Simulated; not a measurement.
ZnO (started from an entry of an open crystallographic database) was relaxed with 5 functionals, cell and atoms free, the symmetry of the start kept (meshes: PBE 8×8×8, r2SCAN 8×8×8, PBEsol 8×8×8, LDA 8×8×8, HSE06 6×6×6). No spin polarisation and no zero-point or thermal motion.

The PBEsol result:
```cif
data_structure
_symmetry_space_group_name_H-M 'F-43m'
_symmetry_Int_Tables_number 216
_cell_length_a 4.5487
_cell_length_b 4.5487
_cell_length_c 4.5487
_cell_angle_alpha 90.000
_cell_angle_beta 90.000
_cell_angle_gamma 90.000
_cell_volume 94.12
loop_
_atom_site_label
_atom_site_type_symbol
_atom_site_symmetry_multiplicity
_atom_site_Wyckoff_symbol
_atom_site_fract_x
_atom_site_fract_y
_atom_site_fract_z
_atom_site_occupancy
Zn1 Zn 4 a 0.00000 0.00000 0.00000 1
O1 O 4 d 0.25000 0.25000 0.75000 1
```

Space group F-43m (No. 216), cubic; a = 4.549 Å in the conventional setting, 11.76 Å³ an atom. Zn has 4 O at 1.97 Å; O has 4 Zn at 1.97 Å.

Question: What lattice does HSE06 give?

Answer: a = 4.570 Å; the volume differs by +1.4 % from PBEsol's. Zn has 4 O at 1.98 Å; O has 4 Zn at 1.98 Å.

Question: How does the cell change with LDA?

Answer: a = 4.490 Å; the volume differs by -3.8 % from PBEsol's. Zn has 4 O at 1.94 Å; O has 4 Zn at 1.94 Å.

Question: Held at the r2SCAN cell, what mean stress do LDA and PBE find, and does its sign point to their own minimum?

Answer: Yes. LDA -6.09 GPa, and its relaxed volume is -4.1 % from r2SCAN's; PBE +6.06 GPa, and its relaxed volume is +4.4 % from r2SCAN's. Compression counts positive, so a positive stress asks for a larger cell.

Wall-clock times with 2 atoms in the input: LDA single point, 1.2 s; PBE band structure, 1.5 s; PBE relaxation, 2.5 s; PBEsol relaxation, 4.6 s; LDA relaxation, 4.6 s; r2SCAN relaxation, 5.6 s; HSE06 relaxation, 62 s. They ran on 2 threads of Arm Neoverse V1. The times give a sense of scale, and aren't a controlled comparison. The hosts were shared with other jobs. The program was a development build.
